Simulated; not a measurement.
## NaMnF$_{4}$: does the functional change the magnetic order?

```
Na Mn F
1.0
     5.73600    0.00000    0.00000
     0.00000    4.89200    0.00000
    -1.78291    0.00000    5.46450
Na Mn F
2 2 8
Direct
  0.50000 0.50000 0.00000
  0.50000 0.00000 0.50000
  0.00000 0.50000 0.50000
  0.00000 0.00000 0.00000
  0.87570 0.76330 0.66550
  0.12430 0.26330 0.83450
  0.12430 0.23670 0.33450
  0.87570 0.73670 0.16550
  0.30140 0.65290 0.61010
  0.69860 0.15290 0.88990
  0.69860 0.34710 0.38990
  0.30140 0.84710 0.11010
```

The same starts (parallel, antiparallel patterns that fit this cell, and no moments) were run with plane-wave PAW DFT (atoms fixed, collinear spin, no spin-orbit coupling; 4×5×4 Γ-centred mesh, fermi-dirac occupations of width 0.050 eV) at these levels: r2SCAN, 500 eV; r2SCAN with U_eff = 2.7 eV on Mn d (all-electron-ortho-atomic projectors), 500 eV.

How do order, exchange and moments depend on the level?

The runs give, at zero smearing:

```
     level      lowest state  mean moment on Mn (μB)  parallel less best compensated antiparallel (meV per Mn)  gain over no moments (meV per Mn)
    r2SCAN  parallel moments                    3.21                                                        -9                               3242
r2SCAN + U  parallel moments                    3.27                                                        -9                               3508
```

Site moments are taken in small spheres that don't touch (radius about 0.4 of the atom's shortest bond), so those of the magnetic atoms read low. Both levels favour parallel moments: the difference runs from -9 to -9 meV per Mn.

The cell is that of a Crystallography Open Database entry, unchanged.

Caveats: only orders that fit this cell were tried, so the true order may need a larger cell or canted moments; atoms and cell are held at the entry's values; differences under about 5 meV per magnetic atom weren't tested against a denser mesh or another U, and are taken as unresolved; the U is a value in common use, not computed for this crystal; the state without moments isn't the paramagnet, so the last column is no ordering energy, and a U inflates it.
